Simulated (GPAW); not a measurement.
**SrO: equation of state with r2SCAN+D4**

Crystal: SrO.

```xyz
2
Lattice="0.0000 2.5663 2.5663 2.5663 0.0000 2.5663 2.5663 2.5663 0.0000" Properties=species:S:1:pos:R:3 pbc="T T T"
Sr    2.5663    2.5663    2.5663
O     0.0000    0.0000    0.0000
```

```yaml
Program: GPAW 26.7.0
Task: equation of state
Functional: r2SCAN
Dispersion: D4
Potentials_or_basis: GPAW PAW data sets (gpaw-data 1.2.1)
Cutoff: 800 eV
Basis: pw
k_mesh: 7 × 7 × 7
Occupations: fermi-dirac, width 0.05 eV
Spin: no spin polarisation
Maxiter: 150
Eos_scales: "[0.94, 0.96, 0.98, 1.0, 1.02, 1.04, 1.06]"
```

```json
{
 "Equilibrium volume": "17.17 Å³/atom (rough: see the caveat)",
 "Bulk modulus": "95 GPa (rough)"
}
```

Energy against volume, from the lowest point:
| volume (Å³/atom) | energy (meV/atom) |
| --- | --- |
| 15.887 | 32.72 |
| 16.225 | 17.08 |
| 16.563 | 6.79 |
| 16.901 | 1.25 |
| 17.239 | 0.00 |
| 17.577 | 2.59 |
| 17.915 | 8.69 |

It took 2.6 min on 1 thread of AMD EPYC 9R14 (Zen 4), with other jobs on the host, peak memory 0.57 GiB.

Caveat: the PAW data sets were made with another functional, which shifts forces and pressure a little.
